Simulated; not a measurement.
# Si: the effect of functional

The system is Si.

```xyz
2
Lattice="-2.3555 2.3555 1.3203 2.3555 -2.3555 1.3203 2.3555 2.3555 -1.3203" Properties=species:S:1:pos:R:3 pbc="T T T"
Si    0.0000    0.0000    1.3203
Si    2.3555    0.0000    0.6602
```

This isn't the form of Si at room conditions, which is diamond.

The cell isn't the ideal one: volume scaled by 0.98.

Alike in all runs:

- Program: an electronic-structure code
- Task: single point
- Potentials or basis: all-electron LAPW, scalar-relativistic
- Basis error allowed: 0.001 eV/atom
- k mesh: 11 × 11 × 11
- Occupations: fermi-dirac, width 0.05 eV
- Spin: no spin polarisation

Problem. One run gave: pressure 1.5 GPa. Which functional did it use?
A. PBEsol
B. r2SCAN
C. LDA

Solution. C.

```csv
functional,cutoff,pressure (GPa)
LDA,195 eV (chosen from the basis error),1.5
PBEsol,194 eV (chosen from the basis error),3.2
r2SCAN,194 eV (chosen from the basis error),5.0
```

Wall times with 2 atoms in the input: PBEsol single point, 6.7 s; LDA single point, 7.1 s; r2SCAN single point, 8.8 s. They ran on one thread of AMD EPYC 7R43 (Zen 3). This isn't a like-for-like benchmark. The hosts were shared, and the program was a development build.
